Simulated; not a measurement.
EuZn2Sb2:

```xyz
5
Lattice="4.5109 0.0000 0.0000 -2.2554 3.9065 0.0000 0.0000 0.0000 7.5225" Properties=species:S:1:pos:R:3 pbc="T T T"
Eu    0.0000    0.0000    0.0000
Sb    0.0000    2.6043    2.0117
Sb    2.2554    1.3022    5.5108
Zn    0.0000    2.6043    4.8031
Zn    2.2554    1.3022    2.7194
```

The cell is a database's computed one.

- Program: an electronic-structure code
- Task: relaxation of cell and atoms
- Functional: r2SCAN
- Dispersion: D3(BJ)
- Potentials or basis: built-in PAW
- Cutoff: 500 eV (not typed: the program's choice for these potentials)
- k mesh: 7 × 7 × 4
- Occupations: fermi-dirac, width 0.05 eV
- Spin: collinear spin, ferromagnetic start
- Starting moments: [7.0, 0.0, 0.0, 0.0, 0.0] μB

At the start: volume 26.51 Å³/atom.

**Question.** How do energy, volume and symmetry change on relaxing?

**Answer.** It ends after 5 steps and the volume is 25.80 Å³/atom (-2.7 %); space group P-3m1 (No. 164, to 0.05 Å); moment 6.96 μB per cell.

The path:
| step | energy change (eV) | largest force (eV/Å) | volume (Å³) |
| --- | --- | --- | --- |
| 1 | 0.0000 | 0.0242 | 132.56 |
| 2 | -0.0140 | 0.0344 | 127.61 |
| 3 | -0.0171 | 0.0064 | 129.06 |
| 4 | -0.0171 | 0.0040 | 128.98 |
| 5 | -0.0164 | 0.0040 | 128.98 |

Final structure:
```
Eu Sb Zn
1.0
     4.48269    0.00000    0.00000
    -2.24134    3.88212    0.00000
     0.00000    0.00000    7.41169
Eu Sb Zn
1 2 2
Direct
  0.00000 0.00000 0.00000
  0.33333 0.66667 0.26527
  0.66667 0.33333 0.73473
  0.33333 0.66667 0.63777
  0.66667 0.33333 0.36223
```

Caveat: the magnetic or orbital state may not be the lowest; the plane-wave basis is chosen anew once the cell has moved, so the energies of steps on either side of that aren't comparable; a cell with one magnetic atom can't hold antiferromagnetic order, which such compounds often take; without U or exact exchange the f levels are misplaced, which can shift volumes; pairwise dispersion overbinds metals, which lowers pressure and volume; the PAW data sets come from PBE, with cores solved anew for the run's functional, which leaves a small shift of forces and pressure; the dispersion damping was fitted for another functional or another form of the correction.

Timing: the r2SCAN+D3(BJ) cell relaxation behind this (5 atoms in its input) took 77 s of wall time on 2 threads of Intel Xeon 6975P-C (Granite Rapids), with a peak memory of 1.1 GiB. Command: `dft run input.yaml --threads 2 --pin off --max-ram 5632MiB --backend cpu --events-out ev --progress --plain --runs-dir out`. The host was shared, so the time is rough. The program was a development build.
